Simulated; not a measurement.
Crystal: LaN.

```
CELL_PARAMETERS angstrom
4.45848 0.00000 0.00000
0.00000 4.45848 0.00000
0.00000 0.00000 3.75611
ATOMIC_POSITIONS crystal
La 0.00000 0.50000 0.73851
La 0.50000 0.00000 0.26149
N 0.00000 0.00000 0.00000
N 0.50000 0.50000 0.00000
```

The cell comes from a database or a generator and needn't be the stable form of this composition.

```yaml
Program: an electronic-structure code
Task: single point
Functional: PBEsol
Potentials_or_basis: all-electron LAPW, scalar-relativistic
Cutoff: 253 eV (chosen from the basis error)
Basis_error_allowed: 0.001 eV/atom
k_mesh: 6 × 6 × 7
Occupations: fermi-dirac, width 0.05 eV
Spin: no spin polarisation
```

On this cell: pressure -4.1 GPa; largest force 0.143 eV/Å; band gap on the k mesh 1.63 eV, indirect (least direct gap 1.90 eV).

The same run follows on a disturbed copy (atoms moved at random, drawn with an rms of 0.05 Å):

```xyz
4
Lattice="4.4585 0.0000 0.0000 0.0000 4.4585 0.0000 0.0000 0.0000 3.7561" Properties=species:S:1:pos:R:3 pbc="T T T"
La   -0.0111    2.2897    2.7432
La    2.1897    0.0048    0.9840
N     0.0103    0.0327    0.0333
N     2.2048    2.1779    0.0578
```

What changes?

The energy moves by +16.2 meV/atom; pressure -4.7 GPa; largest force 0.784 eV/Å; band gap on the k mesh 1.63 eV, indirect (least direct gap 1.87 eV).

Forces on the atoms (eV/Å):
```
La  -0.069 -0.467  0.626
La   0.208  0.196  0.029
N   -0.203 -0.274 -0.300
N    0.064  0.545 -0.355
```

Stress tensor (GPa, compression positive):
```
-5.14  0.12  0.47
 0.12 -4.60  0.58
 0.47  0.58 -4.30
```

Caveats: spin-orbit coupling is left out, which moves the levels of the heavy elements; an odd mesh through Γ misses points on the zone boundary, where band edges often lie.

Cost: of two timed runs behind this (PBEsol single point; inputs of 4 atoms), the shorter took 11 s of wall time and the longer 74 s, on 4 threads of Arm Neoverse V1. Launch command: `dft run input.yaml --threads 4 --pin off --max-ram 12288MiB --backend cpu --events-out ev --progress --plain --runs-dir out`. The hosts were shared with other jobs. The program was a development build.
